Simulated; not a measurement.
**H₄NBr (P-43m) under strain**

A 6-atom cell of H₄NBr started from a crystallographic database with hydrogen sites as listed, relaxed with r2SCAN+rVV10. The symmetry is P-43m (No. 215, cubic); conventional cell a = 3.986 Å, 10.55 Å³ an atom. H is surrounded by 1 N at 1.03 Å and 1 Br at 2.42 Å; Br is surrounded by 4 H at 2.42 Å; N is surrounded by 4 H at 1.03 Å.

The axes x, y and z are those of this cell:
```
H Br N
1.0
     3.98575    0.00000    0.00000
     0.00000    3.98575    0.00000
     0.00000    0.00000    3.98575
H Br N
4 1 1
Direct
  0.14957 0.14957 0.14957
  0.14957 0.85043 0.85043
  0.85043 0.85043 0.14957
  0.85043 0.14957 0.85043
  0.50000 0.50000 0.50000
  0.00000 0.00000 0.00000
```

Unstrained: With PBE the valence top lies at M and the conduction bottom at Γ, 4.263 eV higher; the smallest vertical gap, at Γ, is 4.335 eV. The r2SCAN gap is indirect, 4.864 eV (M to Γ), below the direct gap of 4.934 eV at Γ. HSE06 gives an indirect gap of 5.496 eV, from M to Γ; the least direct gap is 5.576 eV at Γ. Meshes: PBE 6×6×6, r2SCAN 6×6×6, HSE06 4×4×4. Strains are changes of length per length. After each strain the atoms were relaxed again with r2SCAN+rVV10 in this cell and within any symmetry left, so distortions that break it or need a larger cell weren't tested; points keep the names that they have in the unstrained zone. No spin polarisation and no zero-point or thermal motion.

Changes of the least gap in eV (an overlap counts as a negative gap):
```csv
strain,volume change (%),space group,PBE,r2SCAN,HSE06
"biaxial +5.99 % in x and y, z held",+12.3,P-42m,-0.666,-0.703,-0.711
isotropic -5.83 % on every length,-16.5,P-43m,+0.893,+0.946,+0.964
isotropic -4.84 % on every length,-13.8,P-43m,+0.734,+0.776,+0.794
```

Biaxial +5.99 % in x and y, z held. HSE06: the gap goes from 5.496 to 4.785 eV (-0.711 eV). Stress change with PBE, compression positive: xx -2.91, yy -2.91, zz -1.38 GPa.

Isotropic -5.83 % on every length. HSE06: the gap goes from 5.496 to 6.460 eV (+0.964 eV); it turns from indirect (M → Γ) to direct (Γ). Stress change with PBE, compression positive: xx +7.23, yy +7.23, zz +7.23 GPa.

Isotropic -4.84 % on every length. HSE06: the gap goes from 5.496 to 6.290 eV (+0.794 eV); it turns from indirect (M → Γ) to direct (Γ). Stress change with PBE, compression positive: xx +5.54, yy +5.54, zz +5.54 GPa.

The runs are scalar-relativistic, without spin-orbit coupling.

The meshes of the hybrids are coarse, so their gaps aren't converged to the digits shown.

Wall times with 6 atoms in the input: PBE single point (4 runs), 0.75 to 1.5 s each; r2SCAN single point (4 runs), 1.8 to 3.2 s each; HSE06 single point (4 runs), 8 to 16 s each. They ran on 4 threads of Arm Neoverse V1. Launch command: `dft run input.yaml --threads 4 --pin off --max-ram 4608MiB --backend cpu --events-out ev --progress --plain --runs-dir out`. Each time covers all that its run computed. The hosts were shared, so the times are rough. The program was a development build.
